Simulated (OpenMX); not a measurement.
The system is HgS.

```
Hg S
1.0
     0.00000    2.92585    2.92585
     2.92585    0.00000    2.92585
     2.92585    2.92585    0.00000
Hg S
1 1
Direct
  0.00000 0.00000 0.00000
  0.75000 0.75000 0.75000
```

Measurements of this composition are mostly on another form, of space group No. 152.

Base run:

* Program: OpenMX 3.8.5
* Functional: PBE
* Potentials or basis: OpenMX 2013 PBE set, Hg8.0-s3p2d2f2, S7.0-s3p2d2f1, grid cutoff 500 Ry
* k mesh: 9 × 9 × 9
* Occupations: fermi-dirac, width 0.05 eV
* Spin: no spin polarisation

Its results: pressure 461.7 GPa.

Task: The run is repeated on the same cell with these changes: potentials or basis from OpenMX 2013 PBE set, Hg8.0-s3p2d2f2, S7.0-s3p2d2f1, grid cutoff 500 Ry to OpenMX 2013 PBE set, Hg8.0-s3p2d2f1, S7.0-s2p2d1f1, grid cutoff 500 Ry. What comes out?

Result: Pressure 6.0 GPa.

Caveats: the basis of atomic orbitals isn't converged, which shifts pressures, moduli and gaps; the pressure on the cell as given is tens of GPa (some runs).

Cost: of two timed runs behind this (PBE band structure; inputs of 2 atoms), the shorter took 2.4 min of wall time and the longer 3.1 min, on one thread of Arm Neoverse V2. Launch command: `openmx HgS.dat -nt 1 > HgS.std`. The hosts were shared with other jobs, which can slow a run.
